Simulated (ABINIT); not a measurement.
# MnIr (P4/mmm) in ABINIT: Hubbard U by linear response with LDA+U

Aim: the Hubbard U by linear response of MnIr with LDA+U.

Program: ABINIT 10.8.3 (patched build). These are calculated values, not measurements. Logs are shortened: lines on timing, memory, paths and dates and some standing lists are left out, and cuts for length are marked. The log counts tension as positive stress, the text compression.

## 1. The undisturbed crystal

Symmetry: P4/mmm, No. 123, tetragonal system. The conventional cell has a = 2.726 Å, b = 2.726 Å, c = 3.643 Å, α = 90.00°, β = 90.00°, γ = 90.00°. Ir (site symmetry 4/mmm) has 8 Mn at 2.65 Å and 4 Ir at 2.73 Å as nearest neighbours. Around Mn (site symmetry 4/mmm) lie 8 Ir at 2.65 Å and 4 Mn at 2.73 Å.

## 2. Hubbard U by linear response, LDA+U, collinear spin, ferromagnetic start (cell relaxed at zero pressure by an earlier run)

Input file run.abi:

```
ndtset 2

pp_dirpath "./"
pseudos "Ir.LDA_PW-JTH.xml, Mn.LDA_PW-JTH.xml"

acell 3*1.0 Angstrom
rprim
     2.5990216900     0.0000000000     0.0000000000
     0.0000000000     2.5990216900     0.0000000000
     0.0000000000     0.0000000000     3.5748443700
ntypat 2
znucl 77 25
natom 2
typat 1 2
chkprim 0
chksymtnons 0
tolsym 1.0e-6
xred
            0.0            0.0            0.0
            1/2            1/2            1/2

ecut 26.0
pawecutdg 48.0
ecutsm 0.5

kptopt 2
ngkpt 5 5 4
nshiftk 1
shiftk 0.0 0.0 0.0

ixc 7

nband 21
occopt 4
tsmear 0.00734986

nsppol 2
spinat
     0.0000000000     0.0000000000     0.6000000000
     0.0000000000     0.0000000000     4.0000000000
nsym 1

usepawu 1
lpawu 2 -1
upawu 2.0 0.0 eV
jpawu 0.0 0.0 eV
dmatpuopt 3

nstep 120
tolvrs 1.0e-9

prteig 0
prtebands 0
prtden 0
prtwf 0

irdwfk 1
macro_uj 1
pawujat 1
pawujv1 -0.1 eV
pawujv2 0.1 eV
```

Input file gs.abi:

```
pp_dirpath "./"
pseudos "Ir.LDA_PW-JTH.xml, Mn.LDA_PW-JTH.xml"

acell 3*1.0 Angstrom
rprim
     2.5990216900     0.0000000000     0.0000000000
     0.0000000000     2.5990216900     0.0000000000
     0.0000000000     0.0000000000     3.5748443700
ntypat 2
znucl 77 25
natom 2
typat 1 2
chkprim 0
chksymtnons 0
tolsym 1.0e-6
xred
            0.0            0.0            0.0
            1/2            1/2            1/2

ecut 26.0
pawecutdg 48.0
ecutsm 0.5

kptopt 2
ngkpt 5 5 4
nshiftk 1
shiftk 0.0 0.0 0.0

ixc 7

nband 21
occopt 4
tsmear 0.00734986

nsppol 2
spinat
     0.0000000000     0.0000000000     0.6000000000
     0.0000000000     0.0000000000     4.0000000000
nsym 1

usepawu 1
lpawu 2 -1
upawu 2.0 0.0 eV
jpawu 0.0 0.0 eV
dmatpuopt 3

nstep 120
tolvrs 1.0e-9

prteig 0
prtebands 0
prtden 0
```

Potentials or basis: JTH PAW LDA v2.0.

Run with:

```console
> abinit gs.abi > log 2>&1
> ln -s gso_WFK runi_DS1_WFK
> ln -s gso_WFK runi_DS2_WFK
> abinit run.abi > log 2>&1
> lruj runo_DS1_LRUJ.nc runo_DS2_LRUJ.nc > lruj.log 2>&1
```

run.abo:

```text
.Version 10.8.3 of ABINIT
 DATASET    1 : space group P1 (#  1); Bravais aP (primitive triclinic)
================================================================================
 Values of the parameters that define the memory need for DATASET  1.
     intxc =       0    ionmov =       0      iscf =      17    lmnmax =      18
     lnmax =       6     mgfft =      32  mpssoang =       3    mqgrid =    3001
     natom =       2  nloc_mem =       2    nspden =       2   nspinor =       1
    nsppol =       2      nsym =       1    n1xccc =       1    ntypat =       2
    occopt =       4   xclevel =       1
       mpw =        1038          nfft =       18432          nkpt =          51
 PAW method is used; the additional fine FFT grid is defined by:
   mgfftf=        45    nfftf =     46080
================================================================================
================================================================================

 DATASET    2 : space group P1 (#  1); Bravais aP (primitive triclinic)
================================================================================
 Values of the parameters that define the memory need for DATASET  2.
     intxc =       0    ionmov =       0      iscf =      17    lmnmax =      18
     lnmax =       6     mgfft =      32  mpssoang =       3    mqgrid =    3001
     natom =       2  nloc_mem =       2    nspden =       2   nspinor =       1
    nsppol =       2      nsym =       1    n1xccc =       1    ntypat =       2
    occopt =       4   xclevel =       1
       mpw =        1038          nfft =       18432          nkpt =          51
 PAW method is used; the additional fine FFT grid is defined by:
   mgfftf=        45    nfftf =     46080
================================================================================
================================================================================

--------------------------------------------------------------------------------
------------- Echo of variables that govern the present computation ------------
--------------------------------------------------------------------------------
 -outvars: echo values of preprocessed input variables --------
            acell      1.8897261259E+00  1.8897261259E+00  1.8897261259E+00 Bohr
              amu      1.92220000E+02  5.49380500E+01
         atvshift1      -0.00367   -0.00367   -0.00367   -0.00367   -0.00367
                        -0.00367   -0.00367   -0.00367   -0.00367   -0.00367
                         0.00000    0.00000    0.00000    0.00000    0.00000
                         0.00000    0.00000    0.00000    0.00000    0.00000
         atvshift2       0.00367    0.00367    0.00367    0.00367    0.00367
                         0.00367    0.00367    0.00367    0.00367    0.00367
                         0.00000    0.00000    0.00000    0.00000    0.00000
                         0.00000    0.00000    0.00000    0.00000    0.00000
          chkprim           0
      chksymtnons           0
           diemix      4.50000000E-01
        dmatpuopt           3
             ecut      2.60000000E+01 Hartree
           ecutsm      5.00000000E-01 Hartree
           irdwfk           1
                       outvar_i_n : Printing only first  50 k-points.
[... 761 lines left out ...]

 Eigenvalues (hartree) for nkpt=  51  k points, SPIN DOWN:
 kpt#   1, nband= 21, wtk=  0.01000, kpt=  0.0000  0.0000  0.0000 (reduced coord)
  -2.37831   -1.32354   -1.31034   -1.31034   -1.24362   -1.23757   -1.23757    0.12242
   0.24573    0.24727    0.40183    0.40183    0.44260    0.48736    0.51112    0.55970
   0.57416    0.57416    0.61238    0.73880    0.98745
      occupation numbers for kpt#   1
   1.00000    1.00000    1.00000    1.00000    1.00000    1.00000    1.00000    1.00000
   1.00000    1.00000    1.00000    1.00000    1.00000    1.05035    0.00245    0.00000
   0.00000    0.00000    0.00000    0.00000    0.00000
 prteigrs : prtvol=0 or 1, do not print more k-points.

--- !EnergyTerms
iteration_state     : {dtset: 2, }
comment             : Components of total free energy in Hartree
kinetic             :  2.25468306415639E+01
hartree             :  2.66474593771375E+01
xc                  : -7.46691727344522E+00
Ewald energy        : -1.49900571835725E+02
psp_core            :  1.16834929197031E+01
local_psp           : -8.46497477269522E+01
PAW spherical_terms : -1.07986748277701E+00
internal            : -1.82219321380495E+02
'-kT*entropy'       :  1.36092579100091E-04
total_energy        : -1.82219185287916E+02
total_energy_eV     : -4.95843663229746E+03
...

--- !EnergyTermsDC
iteration_state     : {dtset: 2, }
comment             : '"Double-counting" decomposition of free energy'
band_energy         : -1.43334547920375E+01
Ewald energy        : -1.49900571835725E+02
psp_core            :  1.16834929197031E+01
xc_dc               : -2.46344724986797E+01
PAW spherical_terms : -5.01034032800344E+00
internal            : -1.82195346534743E+02
'-kT*entropy'       :  1.36092579100091E-04
total_energy_dc     : -1.82195210442164E+02
total_energy_dc_eV  : -4.95778424350951E+03
...

--- !EnergyTermsWithPAWCore
iteration_state     : {dtset: 2, }
comment             : 'Components of total free energy, including PAW core contributions'
Total energy        : -1.89743467417099E+04
Total energy DC     : -1.89743227668641E+04
Total energy (eV)   : -5.16318277953839E+05
Total energy DC (eV): -5.16317625565051E+05
...

 Cartesian components of stress tensor (hartree/bohr^3)
  sigma(1 1)=  4.67602640E-05  sigma(3 2)= -3.92969054E-11
  sigma(2 2)=  4.67603416E-05  sigma(3 1)= -1.03642351E-10
  sigma(3 3)=  8.70153561E-06  sigma(2 1)=  7.78990886E-11

-Cartesian components of stress tensor (GPa)         [Pressure= -1.0025E+00 GPa]
- sigma(1 1)=  1.37573446E+00  sigma(3 2)= -1.15615487E-06
- sigma(2 2)=  1.37573675E+00  sigma(3 1)= -3.04926326E-06
- sigma(3 3)=  2.56008016E-01  sigma(2 1)=  2.29187031E-06

== END DATASET(S) ==============================================================
================================================================================

 -outvars: echo values of variables after computation  --------
            acell      1.8897261259E+00  1.8897261259E+00  1.8897261259E+00 Bohr
           etotal1    -1.8224331936E+02
           etotal2    -1.8219521044E+02
            fcart1     1.1720486293E-09 -8.3891871279E-09  3.3849230086E-08
                      -1.1720486293E-09  8.3891871279E-09 -3.3849230086E-08
            fcart2    -1.3785362065E-08 -3.9781793339E-08 -1.4800147271E-08
                       1.3785362065E-08  3.9781793339E-08  1.4800147271E-08
            rprim      2.5990216900E+00  0.0000000000E+00  0.0000000000E+00
                       0.0000000000E+00  2.5990216900E+00  0.0000000000E+00
                       0.0000000000E+00  0.0000000000E+00  3.5748443700E+00
           strten1     8.6517454244E-05  8.6517499408E-05  3.8853725789E-05
                       1.1170766234E-11  2.6374067683E-11 -1.0761337015E-10
           strten2     4.6760263966E-05  4.6760341563E-05  8.7015356094E-06
                      -3.9296905367E-11 -1.0364235145E-10  7.7899088552E-11
           xangst      0.0000000000E+00  0.0000000000E+00  0.0000000000E+00
                       1.2995108450E+00  1.2995108450E+00  1.7874221850E+00
             xred      0.0000000000E+00  0.0000000000E+00  0.0000000000E+00
                       5.0000000000E-01  5.0000000000E-01  5.0000000000E-01
 Calculation completed.
```

Wall time 4.1 min (1 thread of Arm Neoverse V1, shared host); peak memory 0.13 GiB.

What came out:

| Quantity | Value |
| --- | --- |
| Free energy | -4958.4377 eV |
| Pressure | -1.5 GPa |
| Band gap on the k mesh | none (metal or under the smearing width) |
| Net moment | 0.58 μB per cell |
| Site moments | Ir -0.06; Mn +0.62 μB |
| Hubbard U from linear response | 2.74 eV |

Eigenvalues of the final occupation matrices:
```tsv
site	spin	trace	eigenvalues
atom 1	1	3.24	0.60 0.65 0.65 0.65 0.70
atom 1	2	3.30	0.61 0.63 0.67 0.67 0.71
```

Caveat: the k mesh is coarse (spacing up to 0.48 Å⁻¹), so the values aren't converged; the shifted atom has its images in every cell, so this scalar value isn't converged in cell size and belongs to these projectors alone; the moment fell far below its start of 4 μB, so a state of higher moment may lie lower in energy; the U is typed as a test and isn't derived for this compound; the atomic spheres overlap.
